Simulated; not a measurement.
**SrSO4: convergence with xc grid**

Input of the first run (xc grid 1); the others differ in this setting and in those tied to it:

input.yaml

```yaml
crystal:
  lattice:
    - [0.0, 3.611578, 3.611578]
    - [3.611578, 0.0, 3.611578]
    - [3.611578, 3.611578, 0.0]
  atoms:
    - { symbol: Sr, position: [0.5, 0.5, 0.5] }
    - { symbol: S, position: [0.0, 0.0, 0.0] }
    - { symbol: O, position: [0.118943, 0.118943, 0.118943] }
    - { symbol: O, position: [0.643171, 0.118943, 0.118943] }
    - { symbol: O, position: [0.118943, 0.118943, 0.643171] }
    - { symbol: O, position: [0.118943, 0.643171, 0.118943] }
hamiltonian:
  xc: r2scan
  pseudopotentials: { kind: paw, source: jth }
kpoints:
  mp_grid: { grid: [6, 6, 6] }
scf:
  occupations: { method: fermi_dirac, width: 0.1 }
output:
  forces: true
  stress: true
  eigenvalues: true
basis:
  xc_grid: 1
```

Potentials or basis: JTH PAW.

Launch:

```sh
$ dft run input.yaml --threads 2 --pin off --max-ram 5632MiB --backend cpu --events-out ev --progress --plain --runs-dir out
```

The cell comes from a database or a generator and needn't be the stable form of this composition.

Hardware: 2 threads of Arm Neoverse V2, with other jobs on the host.

| xc grid | energy less the tightest run, at zero smearing (meV/atom) | SCF cycles | CPU time (s) | peak memory (GiB) |
| --- | --- | --- | --- | --- |
| 1 | -0.02 | 8 | 32 | 0.67 |
| 2 | 0.00 | 8 | 32 | 0.73 |
| 3 | 0.00 | 8 | 34 | 0.96 |
| 4 | 0.00 | 8 | 37 | 1.5 |
| 5 | 0.00 | 8 | 41 | 2.5 |

Against the tightest run, the energy stays within 1 meV/atom from 1 on. The tightest run that finished is the yardstick and may itself not be fully converged.
